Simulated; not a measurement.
Structure: LaTl9Te6 (I4/m) from a database structure, at its r2SCAN+rVV10 minimum. The symmetry is I4/m (No. 87, tetragonal); conventional cell a = 8.939 Å, c = 13.246 Å, 33.07 Å³ an atom. La has 6 Te at 3.21–3.26 Å; Tl has 5 Te at 3.22–3.73 Å; Tl has 6 Te at 3.42–3.44 Å; Te has 7 Tl at 3.22–3.53 Å and 1 La at 3.26 Å; Te has 1 La at 3.21 Å and 9 Tl at 3.42–3.73 Å.

```xyz
16
Lattice="-4.4695 4.4695 6.6228 4.4695 -4.4695 6.6228 4.4695 4.4695 -6.6228" Properties=species:S:1:pos:R:3 pbc="T T T"
La    0.0000    0.0000    0.0000
Tl   -1.4300    5.6658    2.1182
Tl    1.4300    3.2732    2.1182
Tl    5.6658    1.4300    2.1182
Tl    3.2732   -1.4300    2.1182
Tl    5.8995   -1.1963    4.5047
Tl    3.0394    1.1963    4.5047
Tl   -1.1963    3.0394    4.5047
Tl    1.1963    5.8995    4.5047
Tl    0.0000    0.0000    6.6228
Te    1.5159    3.0906    6.6228
Te    2.9536    1.3789    0.0000
Te    3.0906   -1.5159    6.6228
Te    1.3789    5.9854    0.0000
Te    0.0000    0.0000   10.0405
Te    0.0000    0.0000    3.2052
```

The questions ask for values computed with a PAW code on this geometry. (Simulation; no magnetic order is allowed.)

Given (4×4×4 mesh): The r2SCAN gap is indirect, 0.73 eV (Γ to Γ–M (0.39 of the way from Γ)), below the direct gap of 1.06 eV at Γ–M (0.20 of the way from Γ).

**Question.** How does the gap change from r2SCAN to PBE (4×4×4)?

**Answer.** PBE gives an indirect gap of 0.47 eV, from Γ to Γ–M (0.40 of the way from Γ); the least direct gap is 0.81 eV at Γ–M (0.20 of the way from Γ). The gap differs by -0.26 eV from r2SCAN's.

**Question.** Estimate the gap with PBE+SOC on 4×4×4.

**Answer.** PBE+SOC gives an indirect gap of 0.27 eV, from Γ to Γ–M (0.39 of the way from Γ); the least direct gap is 0.61 eV at Γ–M (0.20 of the way from Γ). Spin-orbit coupling itself accounts for -0.20 eV. The gap differs by -0.46 eV from r2SCAN's.

**Question.** What does HSE06 give for the gap (2×2×2 mesh)?

**Answer.** HSE06 gives an indirect gap of 0.77 eV, from Γ to Γ–M (0.39 of the way from Γ); the least direct gap is 1.13 eV at Γ–M (0.20 of the way from Γ). The gap differs by +0.04 eV from r2SCAN's.

**Question.** What does PBE0 give for the gap (2×2×2 mesh)?

**Answer.** The PBE0 gap is indirect, 1.28 eV (Γ to Γ–M (0.39 of the way from Γ)), below the direct gap of 1.67 eV at Γ–M (0.20 of the way from Γ). The gap differs by +0.55 eV from r2SCAN's.

**Question.** What do these levels agree on?

**Answer.** r2SCAN covers 86 % of the step from PBE to HSE06. Spin-orbit coupling moves the least or the direct gap by up to 0.20 eV, so it has to be included where a tenth of an eV counts. All these functionals give a gap of the same kind, indirect.

Only the levels marked +SOC include spin-orbit coupling.

Where an edge lies off the special points, it is a point of the mesh or the k point where a search put PBE's edge or least direct gap, reused for the other functionals, whose own edges may lie a little apart; PBE's own value is read along its path and can be a few hundredths of an eV high.

The meshes of the hybrids are coarse, so their gaps aren't converged to the digits shown.

Cost: 7 timed runs behind this (inputs of 16 atoms) needed 6 s to 1.7 min of wall time each (median 15 s), on one NVIDIA H100 GPU, with 2 threads of AMD EPYC 7R13 (Zen 3). Among them: r2SCAN single point, 6 s; PBE band structure, 6.7 s; r2SCAN+rVV10 relaxation, 22 s; PBE0 single point, 1.7 min; HSE06 single point, 1.7 min. Each time covers all that its run computed. The hosts were shared, so the times are rough. The program was a development build.
